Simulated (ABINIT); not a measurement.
TiRh:

```
Rh Ti
1.0
     2.98800    0.00000    0.00000
     0.00000    2.98800    0.00000
     0.00000    0.00000    3.35000
Rh Ti
1 1
Direct
  0.00000 0.00000 0.00000
  0.50000 0.50000 0.50000
```

```yaml
Program: ABINIT 10.8.3 (patched build)
Task: single point
Functional: PBE
Potentials_or_basis: JTH PAW PBE v2.0
Cutoff: 435 eV
k_mesh: 9 × 9 × 8
Occupations: fermi-dirac, width 0.05 eV
Spin: no spin polarisation
```

On this cell: pressure 0.6 GPa; largest force under 0.003 eV/Å; band gap on the k mesh none (metal or under the smearing width).

The same run follows on a disturbed copy (atoms moved at random, drawn with an rms of 0.05 Å):

```xyz
2
Lattice="2.9880 0.0000 0.0000 0.0000 2.9880 0.0000 0.0000 0.0000 3.3500" Properties=species:S:1:pos:R:3 pbc="T T T"
Rh   -0.0199    0.0004    0.0289
Ti    1.4587    1.4967    1.7051
```

Problem. What changes?

Solution. The energy (extrapolated to zero smearing) moves by +0.3 meV/atom; pressure 0.6 GPa; largest force 0.061 eV/Å; band gap on the k mesh none (metal or under the smearing width).

Forces in eV/Å, atoms in the order of the input:
```
Rh  -0.060  0.009  0.000
Ti   0.060 -0.009  0.000
```

Stress tensor (GPa, compression positive):
```
-0.36  0.00  0.02
 0.00 -0.30  0.00
 0.02  0.00  2.48
```

Time and hardware: of two timed runs behind this (PBE single point; inputs of 2 atoms), the shorter took 56 s of wall time and the longer 3.8 min, on one thread of Arm Neoverse V1. Launch command: `abinit run.abi > log 2>&1`. The hosts were shared, so the times are rough.
